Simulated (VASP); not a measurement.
Wanted: the native input for a VASP 6.6.1 run.

- Task: single point
- Functional: LDA
- Potentials or basis: VASP PAW LDA potentials, release 64 (Sr_sv, Zn, N)
- Cutoff: 520 eV
- k mesh: 6 × 6 × 4
- Occupations: gaussian, width 0.1 eV
- Spin: no spin polarisation
- Dipole correction: no
- Further INCAR settings: ALGO = Fast; EDIFF = 1e-07; NBANDS = 30

The structure of SrZn2N2 lies in POSCAR:

```
SrZn2N2
1.0
    3.5732364352      0.0000000000      0.0000000000
   -1.7866182176      3.0945135266      0.0000000000
    0.0000000000      0.0000000000      6.2788290000
Sr Zn N
1 2 2
Direct
    0.0000000000      0.0000000000      0.5000000000
    0.6666666700      0.3333333300      0.1291120000
    0.3333333300      0.6666666700      0.8708880000
    0.6666666700      0.3333333300      0.7746530000
    0.3333333300      0.6666666700      0.2253470000
```

The cell comes from a database or a generator and needn't be the stable form of this composition.

These files were run (other wordings do the same):

INCAR

```
PREC = Accurate
ENCUT = 520
EDIFF = 1E-7
ISMEAR = 0
SIGMA = 0.1
LREAL = False
LASPH = True
NELM = 100
ALGO = Fast
ISIF = 2
LWAVE = False
LCHARG = False
NBANDS = 30
```

KPOINTS

```
regular mesh
0
Gamma
  6 6 4
```

Potentials or basis: VASP PAW LDA potentials, release 64 (Sr_sv, Zn, N).

Run with:

```bash
$ cat potpaw_LDA.64/Sr_sv/POTCAR potpaw_LDA.64/Zn/POTCAR potpaw_LDA.64/N/POTCAR > POTCAR
$ mpirun -np 1 vasp_std > vasp.out
```

Results of the run:

```
Pressure               : -9.3 GPa
Largest force          : 0.265 eV/Å
Band gap on the k mesh : 0.43 eV, direct
```

It took 83 s on 1 thread of Intel(R) Xeon(R) Platinum 8259CL CPU @ 2.50GHz (Skylake/Cascade Lake), with other jobs on the host, peak memory 0.19 GiB.
